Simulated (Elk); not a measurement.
Runs of Elk 11.2.3 (patched build) on NiO. Symmetry: Fm-3m, No. 225, cubic system. The conventional cell has a = 4.172 Å, b = 4.172 Å, c = 4.172 Å, α = 90.00°, β = 90.00°, γ = 90.00°. Ni (site symmetry m-3m) has 6 O at 2.09 Å as nearest neighbours. O (site symmetry m-3m) is surrounded by 6 Ni at 2.09 Å. 

| task | level | U | k mesh | band path | tasks | muffin-tin radii | double counting (1 fully localised limit, 2 around mean field) | dft+u | gap on the mesh (eV) | moment (μB) |
| --- | --- | --- | --- | --- | --- | --- | --- | --- | --- | --- |
| band structure | LDA | - | 11 × 11 × 11 | G-X-W-K-G-L-U-W-L-K | [0, 21] | Ni 2.1, O 1.57 bohr | - | - | - | 0.29 |
| density of states | PBEsol+U | Ni d U = 4 eV | 8 × 8 × 8 | - | [0, 10] | O 1.57, Ni 2.1 bohr | FLL | [[1, 1], [1, 2, 0.146997, 0.0]] | (b) | 2.00 |
| density of states | PBEsol+U | Ni d U = 6 eV | 8 × 8 × 8 | - | [0, 10] | O 1.57, Ni 2.1 bohr | FLL | [[1, 1], [1, 2, 0.220496, 0.0]] | 2.26 | 2.00 |
| density of states | PBEsol | - | 8 × 8 × 8 | - | [0, 10] | O 1.57, Ni 2.1 bohr | - | - | none | 1.08 |
| density of states | PBEsol+U | Ni d U = 2 eV | 8 × 8 × 8 | - | [0, 10] | O 1.57, Ni 2.1 bohr | FLL | [[1, 1], [1, 2, 0.073499, 0.0]] | (a) | 2.00 |

Alike in all rows: potentials or basis APW+lo; spin collinear, ferromagnetic start; cell as given; smearing fermi-dirac 0.05 eV; rgkmax 8.

Fill in the values left out.

(a) 0.16; (b) 1.24.

Caveats: no other magnetic states were tried; some core charge leaks from the spheres; a cell with one magnetic atom can't hold antiferromagnetic order, which such compounds often take (some runs); the moments came out against the seed fields (some runs); their overall sign has no meaning (some runs); semilocal functionals often make such compounds metallic where correlation or magnetic order opens a gap, which also shifts bond lengths (some runs).

A k mesh can miss the band edges.

A gap of «none» marks a metal or a gap under the smearing width.

Runs at the PBE level aren't shown here.

Time and hardware: 5 timed runs behind this (inputs of 2 atoms) took 70 s to 1.9 min of wall time each (median 93 s), on 2 to 4 threads of Arm Neoverse V1 or Intel Xeon Platinum 8488C (Sapphire Rapids). Among them: LDA band structure, 70 s on 4 threads. Launch command of the longest: `OMP_NUM_THREADS=2 elk`. The hosts were shared with other jobs.
